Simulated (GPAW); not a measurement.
Here is a GPAW 26.7.0 calculation.

run.py

```python
from ase import Atoms
from ase.dft.bandgap import bandgap
from ase.io import write
from ase.units import GPa
from gpaw import GPAW, PW, setup_paths

setup_paths.insert(0, '.')

atoms = Atoms(['Se', 'Li', 'Li'],
              cell=[[0.0, 3.0025, 3.0025],
                    [3.0025, 0.0, 3.0025],
                    [3.0025, 3.0025, 0.0]],
              scaled_positions=[[0.0, 0.0, 0.0],
                                [0.75, 0.75, 0.75],
                                [0.25, 0.25, 0.25]],
              pbc=True)

calc = GPAW(mode=PW(800),
            xc='PBEsol',
            kpts={'size': (8, 8, 8), 'gamma': True},
            occupations={'name': 'fermi-dirac', 'width': 0.05},
            nbands=12,
            convergence={'density': 1e-05, 'energy': 1e-05},
            maxiter=150,
            txt='gpaw.txt')
atoms.calc = calc
energy = atoms.get_potential_energy()
forces = atoms.get_forces()
stress = atoms.get_stress()
calc.write('gs.gpw')
write('result.traj', atoms)
print(f'Energy: {energy:.6f} eV')
print('Forces (eV/A):')
print(forces.round(4))
print('Stress (GPa):', (stress / GPa).round(3))
print('Fermi level:', round(calc.get_fermi_level(), 4), 'eV')
print(f'Gap: {bandgap(calc)[0]:.4f} eV, direct: {bandgap(calc, direct=True)[0]:.4f} eV')

path = atoms.cell.bandpath('GXWKGLUWLK,UX', npoints=80, eps=1e-4)
bs_calc = calc.fixed_density(kpts=path, symmetry='off', nbands=23,
                             convergence={'bands': 'CBM+6.0', 'eigenstates': 1e-6}, txt='bands.txt')
bs = bs_calc.band_structure()
bs.write('bs.json')
print(f'Gap on the path: {bandgap(bs_calc)[0]:.4f} eV')
```

Potentials or basis: PAW data sets generated in the run's folder for this functional, pw.

Command:

```bash
$ gpaw-setup -f PBEsol Li Se
$ OMP_NUM_THREADS=1 python run.py
```

(1) Estimate the pressure.

(2) Predict the band gap on the k mesh.

(3) What does it give for the band gap along the path?

Answers

(1) -0.9 GPa.

(2) 2.84 eV, indirect (least direct gap 3.24 eV).

(3) 2.84 eV, indirect (least direct gap 3.24 eV).

Run time: the PBEsol band structure behind this (3 atoms in its input) took 65 s (wall time) on one thread of Arm Neoverse V1. The host was shared with other jobs, which can slow a run.
